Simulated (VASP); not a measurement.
**Ga2AsP: work function with PBE**

Slab: Ga2AsP, a slab with vacuum.

```
CELL_PARAMETERS angstrom
3.93022 0.00000 0.00000
-1.96511 3.40367 0.00000
0.00000 0.00000 25.47563
ATOMIC_POSITIONS crystal
Ga 0.33333 0.66667 0.29440
Ga 0.66667 0.33333 0.42408
Ga 0.00000 0.00000 0.54630
Ga 0.33333 0.66667 0.67598
As 0.66667 0.33333 0.32782
As 0.33333 0.66667 0.57972
P 0.00000 0.00000 0.45370
P 0.66667 0.33333 0.70560
```

The cell isn't the ideal one: the (0 0 1) slab of Ga2AsP, cut from the database cell, not relaxed.

| Item | Value |
| --- | --- |
| Program | VASP 6.6.1 |
| Task | work function |
| Functional | PBE |
| Potentials or basis | VASP PAW PBE potentials, release 64 (Ga_d, As, P) |
| Cutoff | 520 eV |
| k mesh | 8 × 8 × 1 |
| Occupations | gaussian, width 0.05 eV |
| Spin | no spin polarisation |
| Dipole correction | yes |
| Further INCAR settings | ALGO = Fast; EDIFF = 1e-06 |

```
Largest force                   : 0.803 eV/Å
Band gap on the k mesh          : none (metal or under the smearing width)
Work function of the upper face : 6.04 eV
Work function of the lower face : 3.75 eV
```

Forces in eV/Å, atoms in the order of the input:
```
Ga   0.000  0.000 -0.020
Ga   0.000  0.000  0.568
Ga   0.000  0.000  0.219
Ga   0.000  0.000  0.803
As   0.000  0.000 -0.621
As   0.000  0.000 -0.390
P    0.000  0.000 -0.391
P    0.000  0.000 -0.168
```

Levels at points of the mesh, in eV from the Fermi level:
```csv
k point,band 33,band 34,band 35,band 36,band 37,band 38,band 39,band 40
"(0.00, 0.00, 0.00)",-0.41,-0.41,0.23,0.23,0.54,0.89,1.50,1.99
"(0.50, 0.00, 0.00)",-2.16,-1.80,-1.02,-0.47,0.02,1.30,1.62,2.12
```

Run time: 9 min on 1 thread of AMD EPYC 7R43 64-Core Processor (Zen 3) (shared host), peak memory 0.43 GiB.
